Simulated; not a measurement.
Input and command of a calculation (plane waves; scalar-relativistic PAW potentials unless the input names others):

```yaml
crystal:
  lattice:
    - [3.9719628427, 0.0, 0.0]
    - [-1.9859814213, 3.4398207247, 0.0]
    - [0.0, 0.0, 5.0140594338]
  atoms:
    - { symbol: Ni, position: [0.6666666667, 0.3333333333, 0.25] }
    - { symbol: Ni, position: [0.3333333333, 0.6666666667, 0.75] }
    - { symbol: Ni, position: [0.0, 0.0, 0.0] }
    - { symbol: Ni, position: [0.0, 0.0, 0.5] }
    - { symbol: Ge, position: [0.6666666667, 0.3333333333, 0.75] }
    - { symbol: Ge, position: [0.3333333333, 0.6666666667, 0.25] }
basis:
  ecutwfc: "400 K"
kpoints:
  mp_grid: { grid: [18, 18, 10] }
hamiltonian:
  xc: pbesol
scf:
  occupations: { method: gaussian, width: 0.15 }
  max_iter: 100
output:
  forces: true
  eigenvalues: true
  stress: true
```

```bash
dft run input.yaml --threads 1 --pin off --max-ram 2560MiB --backend cpu --events-out ev --progress --plain --runs-dir out
```

**Question.** What is wrong with this input?

**Answer.** The program refuses it, because of a cutoff in the wrong unit (basis.ecutwfc: 420 → "400 K"). With the sound run's settings it is accepted.

Abridged log:
```
Error: inconsistent input (basis.ecutwfc, kpoints): the smallest per-k basis holds n_pw = 0 plane waves (k-point 1, counted from 0 among those solved) but the deck needs at least 51 band(s) per channel, and no run solves more bands than the smallest per-k basis has plane waves; raise basis.ecutwfc until the smallest per-k basis, which caps the automatic band count, holds at least 51 plane waves
```